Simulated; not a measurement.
Varying the input for Zr3Al

All trials start from this input:

```yaml
crystal:
  lattice:
    - [4.3917, 0.0, 0.0]
    - [0.0, 4.3917, 0.0]
    - [0.0, 0.0, 4.3917]
  atoms:
    - { symbol: Zr, position: [0.0, 0.5, 0.5] }
    - { symbol: Zr, position: [0.5, 0.0, 0.5] }
    - { symbol: Zr, position: [0.5, 0.5, 0.0] }
    - { symbol: Al, position: [0.0, 0.0, 0.0] }
basis:
  ecutwfc: 420
kpoints:
  mp_grid: { grid: [4, 4, 4] }
hamiltonian:
  xc: pbe
scf:
  occupations: { method: gaussian, width: 0.1 }
output:
  forces: true
  stress: true
  eigenvalues: true
```

Command:

```bash
dft run input.yaml --threads 1 --pin off --max-ram 1331MiB --backend cpu --events-out ev --progress --plain --runs-dir out
```

The run converges in 6 SCF iterations on 10 irreducible k-points: pressure -0.75 GPa, no gap.

Settings here are deliberately varied, not converged. Each trial's input is given as a difference from the reference's; energies are extrapolated to zero smearing where there is one, and pressure is positive in compression.

**Question.** Trial 1:

```diff
 hamiltonian:
+  dispersion: d3bj
 scf:
-  occupations: { method: gaussian, width: 0.1 }
+  occupations: { method: tetrahedron, width: 0.05 }
+  max_iter: 88
```

How does this run end?

**Answer.** The run converges in 5 SCF iterations on 10 irreducible k-points: pressure -4.82 GPa, no gap. It warns that the printed bands weren't solved further after the SCF; that the smearing width isn't read; that forces and stress under tetrahedra may miss the energy's slope.

**Question.** Trial 2:

```diff
 kpoints:
-  mp_grid: { grid: [4, 4, 4] }
+  mp_grid: { grid: [1, 1, 1] }
 scf:
+  n_extra_bands: 30
 output:
+  bader: true
```

What does the program give?

**Answer.** The run converges in 6 SCF iterations on 1 irreducible k-point: energy 1.29 eV per atom below the reference, pressure -35.07 GPa, no gap.

Wall time of the runs with 4 atoms in the input: PBE+D3(BJ) single point, 1.5 s; PBE single point (2 runs), 2 to 13 s each. They ran on one thread (processor not recorded). This isn't a like-for-like benchmark. The program was a development build.
